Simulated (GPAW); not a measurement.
# TiO (P-6m2) in GPAW: a series of runs, part 2 of 2

GPAW 26.7.0.

## 3. G0W0 quasiparticle levels, LDA+U

run.py

```python
import json
import numpy as np
from ase.dft.bandgap import bandgap
from ase.io import read, write
from gpaw import GPAW, PW
from gpaw.response.g0w0 import G0W0

atoms = read('TiO.xyz')

calc = GPAW(mode=PW(650),
            xc='LDA',
            kpts={'size': (4, 4, 4), 'gamma': True},
            occupations={'name': 'fermi-dirac', 'width': 0.001},
            setups={'Ti': ':d,4.0'},
            nbands=19,
            convergence={'density': 1e-06},
            maxiter=150,
            txt='gpaw.txt')
atoms.calc = calc
energy = atoms.get_potential_energy()
calc.write('gs.gpw')
write('result.traj', atoms)
print(f'Energy: {energy:.6f} eV')
print('Fermi level:', round(calc.get_fermi_level(), 4), 'eV')
print(f'Gap: {bandgap(calc)[0]:.4f} eV, direct: {bandgap(calc, direct=True)[0]:.4f} eV')

calc.diagonalize_full_hamiltonian(nbands=80)
calc.write('full.gpw', mode='all')

ibz = calc.get_ibz_k_points()
gap, vbm, cbm = bandgap(calc, output=None)
gap, direct, _ = bandgap(calc, direct=True, output=None)
gamma = int(np.abs(ibz).sum(1).argmin())
kpts = sorted({gamma, vbm[1], cbm[1], direct[1]})
gw = G0W0(calc='full.gpw',
          filename='gw',
          ecut=120,
          ecut_extrapolation=False,
          relbands=(-1, 1),
          kpts=kpts,
          integrate_gamma='1BZ',
          nbands=76,
          ppa=True,
          xc='rALDA',
          fxc_mode='GWG',
          do_GW_too=True)
gw.calculate()
results = {mode: {key: np.asarray(r[key]).tolist() for key in ['f', 'eps', 'vxc', 'exx', 'sigma', 'Z', 'qp', 'sigma_eskn']}
           for mode, r in gw.all_results.items()}
json.dump({'kpts': ibz[kpts].tolist(), 'results': results}, open('gw.json', 'w'))
for mode, r in results.items():
    f, qp = np.array(r['f']), np.array(r['qp'])
    print(mode, 'quasiparticle energies (eV):')
    print(qp.round(3))
    print(mode, 'gap:', round(qp[f < 0.5].min() - qp[f > 0.5].max(), 4), 'eV')
```

TiO.xyz

```xyz
2
Lattice="3.0310000000 0.0000000000 0.0000000000 -1.5155000000 2.6249229989 0.0000000000 0.0000000000 0.0000000000 3.2377000000" Properties=species:S:1:pos:R:3 pbc="T T T"
Ti     1.5155000002      0.8749743329      0.0000000000
O      0.0000000000      0.0000000000      1.6188500000
```

Potentials or basis: the program's PAW data sets (release 1.2.1) made for this functional, pw.

Command:

```sh
> OMP_NUM_THREADS=1 python run.py
```

gpaw.txt:

```text
__  _  _
 | _ |_)|_||  |
 |__||  | ||/\| - 26.7.0

Input parameters:
  mode=PW(ecut=650.0),
  convergence={'density': 1e-06},
  kpts=MonkhorstPack(size=(4, 4, 4), gamma=True),
  maxiter=150,
  nbands=19,
  occupations=Occupations(name='fermi-dirac', width=0.001),
  setups={'Ti': ':d,4.0'},
  xc=XC(name='LDA')

Diagonalizing LCAO Hamiltonian
Converting LCAO to pw mode

       O

            Ti

Atoms  # Å, Bohr magnetons
|   | symbol |        x |        y |        z |    initial magnetic moments |
|---|--------|----------|----------|----------|-----------------------------|
| 0 |     Ti | 1.515500 | 0.874974 | 0.000000 | ( 0.0000,  0.0000,  0.0000) |
| 1 |      O | 0.000000 | 0.000000 | 1.618850 | ( 0.0000,  0.0000,  0.0000) |

Unit cell  # Å
| periodic |         x |        y |        z |  lengths |     angles |
|----------|-----------|----------|----------|----------|------------|
|      yes |  3.031000 | 0.000000 | 0.000000 | 3.031000 |  90.000000 |
|      yes | -1.515500 | 2.624923 | 0.000000 | 3.031000 |  90.000000 |
|      yes |  0.000000 | 0.000000 | 3.237700 | 3.237700 | 120.000000 |

Number of symmetries: 12
Symmetry operations  # r_c * U_cc + t_c -> r_c
|    | kind |            matrix            |
|----|------|------------------------------|
|  0 |  σ   |  1, 1, 0,  0,-1, 0,  0, 0, 1 |
|  1 |  C2  |  1, 1, 0,  0,-1, 0,  0, 0,-1 |
|  2 |  E   |  1, 0, 0,  0, 1, 0,  0, 0, 1 |
|  3 |  σ   |  1, 0, 0,  0, 1, 0,  0, 0,-1 |
|  4 |  C3  |  0, 1, 0, -1,-1, 0,  0, 0, 1 |
|  5 |  S3  |  0, 1, 0, -1,-1, 0,  0, 0,-1 |
|  6 |  σ   |  0,-1, 0, -1, 0, 0,  0, 0, 1 |
|  7 |  C2  |  0,-1, 0, -1, 0, 0,  0, 0,-1 |
|  8 |  σ   | -1, 0, 0,  1, 1, 0,  0, 0, 1 |
|  9 |  C2  | -1, 0, 0,  1, 1, 0,  0, 0,-1 |
| 10 |  C3  | -1,-1, 0,  1, 0, 0,  0, 0, 1 |
| 11 |  S3  | -1,-1, 0,  1, 0, 0,  0, 0,-1 |

BZ-sampling:
  Number of BZ points: 64
  Number of IBZ points: 12

  Monkhorst-Pack size: [4, 4, 4]
  Monkhorst-Pack shift: [0.125, 0.125, 0.125]

K-points  # in reciprocal-cell coordinates
|     |                                coordinates |     weight |
|-----|--------------------------------------------|------------|
|   0 | (  0.00000000,   0.00000000,   0.00000000) | 0.01562500 |
|   1 | (  0.00000000,   0.00000000,   0.25000000) | 0.03125000 |
|   2 | (  0.00000000,   0.00000000,   0.50000000) | 0.01562500 |
|   3 | (  0.25000000,   0.00000000,   0.00000000) | 0.09375000 |
|   4 | (  0.25000000,   0.00000000,   0.25000000) | 0.18750000 |
|   5 | (  0.25000000,   0.00000000,   0.50000000) | 0.09375000 |
|   6 | (  0.50000000,   0.25000000,   0.00000000) | 0.09375000 |
|   7 | (  0.50000000,   0.25000000,   0.25000000) | 0.18750000 |
|   8 | (  0.50000000,   0.25000000,   0.50000000) | 0.09375000 |
|   9 | (  0.50000000,   0.50000000,   0.00000000) | 0.04687500 |
| ... |                                            |            |
|  11 | (  0.50000000,   0.50000000,   0.50000000) | 0.04687500 |

Plane wave coefficients: 998
Cutoff: 650.0 eV

Spin-components: 1 (collinear spins)
Bands:           19
Projectors:      11
Spin-degeneracy: 2
Datatype:        complex128

Density:
  Valence electrons: 18.0
  Components: 1
  Grid points: [18 18 20]
  Charge: 0.0  # |e|

Potential:
  Grid points: [18 18 20]

species:
  Ti:
    name:    Titanium
    Z:       22.0
    valence: 12
    core:    10
    charge:  0.0  # [|e|]
    Hubbard: {U: 4.0,  # eV
              l: 2,
              scale: True}
    compensation charges:
      type: gauss
      rc: 0.38  # [Å]
      lmax: 2
    cutoffs:
      filter: 2.23  # [Å]
      core: 1.02  # [Å]
    projectors
    | kind |    occ | energy [eV] | rcut [Å] |
    |------|--------|-------------|----------|
    |   3s |  2.000 |     -62.257 |    1.270 |
    |   4s |  2.000 |      -4.593 |    1.270 |
    |   3p |  6.000 |     -38.791 |    1.058 |
    |   4p |  0.000 |      -1.536 |    1.058 |
    |   3d |  2.000 |      -4.463 |    1.058 |
    |    d |        |      22.748 |    1.058 |

    Using partial waves for Ti as LCAO basis

  O:
    name:    Oxygen
    Z:       8.0
    valence: 6
    core:    2
    charge:  0.0  # [|e|]
    compensation charges:
      type: gauss
      rc: 0.21  # [Å]
      lmax: 2
    cutoffs:
      filter: 1.17  # [Å]
      core: 0.83  # [Å]
    projectors
    | kind |    occ | energy [eV] | rcut [Å] |
    |------|--------|-------------|----------|
    |   2s |  2.000 |     -23.752 |    0.688 |
    |   2p |  4.000 |      -9.195 |    0.598 |
    |    s |        |       3.459 |    0.688 |
    |    p |        |      18.016 |    0.598 |
    |    d |        |       0.000 |    0.619 |

    Using partial waves for O as LCAO basis

Reference energy: -25201.857128  # eV

eigensolver:
  PPCG
  Converge bands: occupied
  niter=2

density mixing:
  MSR1-Mixer
  Pratt-step length: 0.05
  Maximum mixing coefficient: 0.75
  Old densities: 10
  SVD Regularization: 0.005
  Good broyden scale: 1.0
  Trust region scale: 1.0
  Backstep threshold: 4.0
  History deletion threshold: 6.0
  Fourier metric: weight=20.0, sigma=0.015

occupation numbers:
  Fermi-Dirac:
    width: 0.0010  # eV

poisson solver:
  ecut: 5200.0  # eV

xc functional:
  name: None

convergence criteria:
- Maximum integral of absolute [dens]ity change: 1e-06 electrons / valence electron
- Maximum [total energy] change in last 3 cyles: 0.0005 eV / valence electron
- Maximum integral of absolute [eigenst]ate change: 4e-08 eV^2 / valence electron
maximum number of iterations: 150

SCF iterations
|iter     | |      energy | eigst |  dens |
|---------|-|-------------|-------|-------|
|iter:   1| |  -15.827011 | +0.10 |       |
|iter:   2| |  -15.256505 | -2.42 | -0.93 |
|iter:   3| |  -14.259432 | -1.40 | -1.00 |
|iter:   4| |  -14.271731 | -2.70 | -1.52 |
|iter:   5| |  -14.308141 | -3.43 | -1.74 |
|iter:   6| |  -14.317964 | -3.45 | -2.14 |
|iter:   7| |  -14.320069 | -4.45 | -2.59 |
|iter:   8| |  -14.320980c| -4.46 | -3.01 |
|iter:   9| |  -14.321114c| -5.08 | -3.40 |
|iter:  10| |  -14.321119c| -6.65 | -3.78 |
|iter:  11| |  -14.321120c| -7.60c| -4.49 |
|iter:  12| |  -14.321120c| -8.73c| -5.25 |
|iter:  13| |  -14.321120c| -9.04c| -6.01c|

Converged in 13 steps
Energy contributions relative to reference atoms: (reference = -25201.857128)

Energy contributions:
  Kinetic:          -7.197205
  Coulomb:           1.775692
  Zero:              0.269145
  External:          0.000000
  Xc:               -9.168753
  Entropy:          -0.000000
  Spinorbit:         0.000000
  ----------------------------
  Free energy:     -14.321120
  Extrapolated:    -14.321120

dipole moment: (-1.673524, -8.852885, -10.397666)  # |e|*Ang

Fermi level: 8.209
Eigenvalues  # (at kpt = [0.000, 0.000, 0.000])
| band index |      eig [eV] | occ [0-2] |
|------------|---------------|-----------|
|          0 |       -50.440 |     2.000 |
|          1 |       -26.923 |     2.000 |
|          2 |       -26.729 |     2.000 |
|          3 |       -26.729 |     2.000 |
|          4 |       -11.361 |     2.000 |
|          5 |         3.479 |     2.000 |
[... 9 lines left out ...]
|         15 |        21.717 |     0.000 |
|         16 |        23.380 |     0.000 |
|        ... |               |           |
|         18 |        25.490 |     0.000 |

Gap: 0.294 eV
Transition (v -> c):
  (s=0, k=2, n=8, [0.00, 0.00, 0.50]) -> (s=0, k=6, n=9, [0.50, 0.25, 0.00])
Direct/indirect transitions are different
Direct gap: 0.300 eV
Transition at: (s=0, k=2, n=8, [0.00, 0.00, 0.50])
# Writing to gs.gpw (mode='')

Matrix size: 998x998
# Writing to full.gpw (mode='all')
```

It took 9.7 min on 1 thread of Arm Neoverse V1, shared host; peak memory 0.53 GiB.

What came out:

* Free energy: -14.3211 eV
* Band gap on the k mesh, mean-field level: 0.29 eV, indirect (least direct gap 0.30 eV)
* Quasiparticle gap: 0.27 eV
* Least direct quasiparticle gap: 0.27 eV

Caveat: the k mesh is coarse (spacing up to 0.60 Å⁻¹), so the values aren't converged; the quasiparticle gap is taken among the few k points that were corrected; on this mesh the treatment of q = 0 moves the result by about a tenth of an eV; the long-wavelength limit can be off by several per cent where d states take part; response on these states lacks terms of the Hamiltonian.

## 4. G0W0 quasiparticle levels, LDA+U

run.py: that of step 3 with these lines changed.

```diff
@@ -11,4 +11,4 @@
             xc='LDA',
-            kpts={'size': (4, 4, 4), 'gamma': True},
-            occupations={'name': 'fermi-dirac', 'width': 0.001},
+            kpts={'size': (3, 3, 3), 'gamma': True},
+            occupations={'name': 'fermi-dirac', 'width': 0.05},
             setups={'Ti': ':d,4.0'},
@@ -16,3 +16,3 @@
             convergence={'density': 1e-06},
-            maxiter=150,
+            maxiter=80,
             txt='gpaw.txt')
@@ -26,3 +26,3 @@
 
-calc.diagonalize_full_hamiltonian(nbands=80)
+calc.diagonalize_full_hamiltonian(nbands=45)
 calc.write('full.gpw', mode='all')
@@ -36,12 +36,8 @@
           filename='gw',
-          ecut=120,
-          ecut_extrapolation=False,
+          ecut=80,
+          ecut_extrapolation=True,
           relbands=(-1, 1),
           kpts=kpts,
-          integrate_gamma='1BZ',
-          nbands=76,
-          ppa=True,
-          xc='rALDA',
-          fxc_mode='GWG',
-          do_GW_too=True)
+          integrate_gamma='reciprocal',
+          ppa=True)
 gw.calculate()
```

TiO.xyz is that of step 3.

Potentials or basis: the program's PAW data sets (release 1.2.1) made for this functional, pw.

Command:

```sh
> OMP_NUM_THREADS=1 python run.py
```

gpaw.txt:

```text
__  _  _
 | _ |_)|_||  |
 |__||  | ||/\| - 26.7.0

Input parameters:
  mode=PW(ecut=650.0),
  convergence={'density': 1e-06},
  kpts=MonkhorstPack(size=(3, 3, 3), gamma=True),
  maxiter=80,
  nbands=19,
  occupations=Occupations(name='fermi-dirac', width=0.05),
  setups={'Ti': ':d,4.0'},
  xc=XC(name='LDA')

Diagonalizing LCAO Hamiltonian
Converting LCAO to pw mode

       O

            Ti

Atoms  # Å, Bohr magnetons
|   | symbol |        x |        y |        z |    initial magnetic moments |
|---|--------|----------|----------|----------|-----------------------------|
| 0 |     Ti | 1.515500 | 0.874974 | 0.000000 | ( 0.0000,  0.0000,  0.0000) |
| 1 |      O | 0.000000 | 0.000000 | 1.618850 | ( 0.0000,  0.0000,  0.0000) |

Unit cell  # Å
[... 151 lines left out ...]
|iter:   3| |  -14.247205 | -1.45 | -1.01 |
|iter:   4| |  -14.254767 | -2.74 | -1.52 |
|iter:   5| |  -14.286058 | -3.32 | -1.74 |
|iter:   6| |  -14.290061 | -3.69 | -2.23 |
|iter:   7| |  -14.290780c| -4.88 | -2.71 |
|iter:   8| |  -14.290936c| -5.22 | -3.16 |
|iter:   9| |  -14.290956c| -6.22 | -3.75 |
|iter:  10| |  -14.290957c| -7.01 | -4.08 |
|iter:  11| |  -14.290956c| -7.65c| -4.59 |
|iter:  12| |  -14.290956c| -8.70c| -5.45 |
|iter:  13| |  -14.290956c| -9.58c| -6.11c|

Converged in 13 steps
Energy contributions relative to reference atoms: (reference = -25201.857128)

Energy contributions:
  Kinetic:          -7.471336
  Coulomb:           2.046066
  Zero:              0.271453
  External:          0.000000
  Xc:               -9.135336
  Entropy:          -0.003609
  Spinorbit:         0.000000
  ----------------------------
  Free energy:     -14.292761
  Extrapolated:    -14.290956

dipole moment: (-1.670335, -8.853009, -10.399664)  # |e|*Ang

Fermi level: 8.223
Eigenvalues  # (at kpt = [0.000, 0.000, 0.000])
| band index |      eig [eV] | occ [0-2] |
|------------|---------------|-----------|
|          0 |       -50.476 |     2.000 |
|          1 |       -27.072 |     2.000 |
|          2 |       -26.705 |     2.000 |
|          3 |       -26.705 |     2.000 |
|          4 |       -11.322 |     2.000 |
|          5 |         3.523 |     2.000 |
[... 9 lines left out ...]
|         15 |        21.717 |     0.000 |
|         16 |        23.360 |     0.000 |
|        ... |               |           |
|         18 |        25.512 |     0.000 |

Gap: 0.313 eV
Transition (v -> c):
  (s=0, k=4, n=8, [0.33, 0.33, 0.00]) -> (s=0, k=0, n=9, [0.00, 0.00, 0.00])
Direct/indirect transitions are different
Direct gap: 0.608 eV
Transition at: (s=0, k=4, n=8, [0.33, 0.33, 0.00])
# Writing to gs.gpw (mode='')

Matrix size: 985x985
# Writing to full.gpw (mode='all')
```

Run time: 21 s. Hardware: 1 thread of Arm Neoverse V1, shared host; peak memory 0.31 GiB.

These settings aren't checked as converged: the numbers below hold their error.

Results:

```yaml
Free_energy: -14.2928 eV
Band_gap_on_the_k_mesh_mean-field_level: 0.31 eV, indirect (least direct gap 0.61 eV)
Quasiparticle_gap: 0.60 eV
Least_direct_quasiparticle_gap: 1.01 eV
```

Caveat: the k mesh is coarse (spacing up to 0.80 Å⁻¹), so the values aren't converged; the extrapolation in the response cutoff is poor; the quasiparticle gap is taken among the few k points that were corrected; on this mesh the treatment of q = 0 moves the result by about a tenth of an eV; the k mesh is too small for a converged quasiparticle gap; the long-wavelength limit can be off by several per cent where d states take part; response on these states lacks terms of the Hamiltonian; an odd mesh through Γ misses points on the zone boundary, where band edges often lie.
